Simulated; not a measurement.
# Ca2Ta2O7 with an O vacancy: do the settings matter for the field gradients?

Cell: a cell of Ca2Ta2O7 (space group Fd-3m) built from an entry of the Crystallography Open Database (COD), with all atoms left at the host's positions.

Space group F-43m (No. 216); a = 10.3700 Å.

```
site  Wyckoff  site symmetry       x       y       z
  Ca      16e            .3m  0.6250  0.3750  0.6250
  Ta      16e            .3m  0.1250  0.8750  0.1250
  O9       4c           -43m  0.7500  0.2500  0.7500
 O10      24f           2.mm  0.2000  0.5000  0.5000
 O11      24g           2.mm  0.2500  0.7500  0.4500
```

One atom of each set is listed; the run and its k-mesh use a cell of 21 atoms with edges of 7.33, 7.33, 7.33 Å.

Reference run. Method: Kohn–Sham DFT, PBE, plane waves and PAW, scalar-relativistic, 420 eV cutoff, Γ-centred 3×3×3 k-points, Fermi–Dirac smearing 0.01 eV, cell charge +2.

Task: The input is changed as follows: `kpoints.mp_grid.grid`: [3, 3, 3] → [1, 1, 1]; `scf.max_iter`: not typed → 50. What happens to V_zz (10²¹ V/m²) and η?

Result: 

```tsv
site	V_zz reference	η reference	V_zz changed	η changed
Ca	2.53	0.00	3.72	0.00
Ta	20.1	0.00	21.4	0.00
O10	-1.80	0.98	-1.91	0.86
O11	-0.50	0.46	-1.90	0.57
```

The largest change of V_zz along a kept axis is on Ta, from 20.1 to 21.4. The whole tensor moves most on O11, by 2.03 along its most changed direction. Small gradients that grow severalfold: O11 (-0.50 to -1.90). In per cent, |V_zz| changes by +47 on Ca, +6 on Ta (all sites that start above 0.5, bar those whose gradient vanishes or changes sign or whose main axis turns by over 40°). On O10, O11 the largest principal value lies along another axis in the second run, so the two V_zz can't be compared directly. Sites without a gradient aren't listed. SCF iterations: 11 and 10. The changed input holds the Γ point alone as its k-mesh, so its numbers aren't properties of the crystal.

On the reference run: The defect repeats with the cell of 21 atoms, so it feels its images: sites between two images don't show the values beside a lone defect, and zeros or small values of η there can come from the images' arrangement. Ca, O and Ta carry a gradient in the pure host already, so the values there aren't the defect's effect alone. A uniform background compensates the cell's charge. Without spin–orbit coupling the gradients at and beside Ta can be off by some per cent, at some sites by more. With these PAW files V_zz is typically within 2 to 3 % of all-electron values, but misses above 10 % occur on Ta. The cell keeps the host's lattice, where the PBE pressure is 7 GPa (in a charged cell this depends on the convention for the mean potential). The neighbours have not yet relaxed around the defect (largest force 2.3 eV/Å), so a real crystal will differ.

Of two timed runs behind this (inputs of 21 atoms), the shorter took 7.4 s of wall time and the longer 24 s, on one thread of Arm Neoverse V2. Launch command: `dft run input.yaml --threads 1 --pin off --max-ram 2560MiB --backend cpu --events-out ev --progress --plain --runs-dir out`. The machines were shared, and the program was a development build.
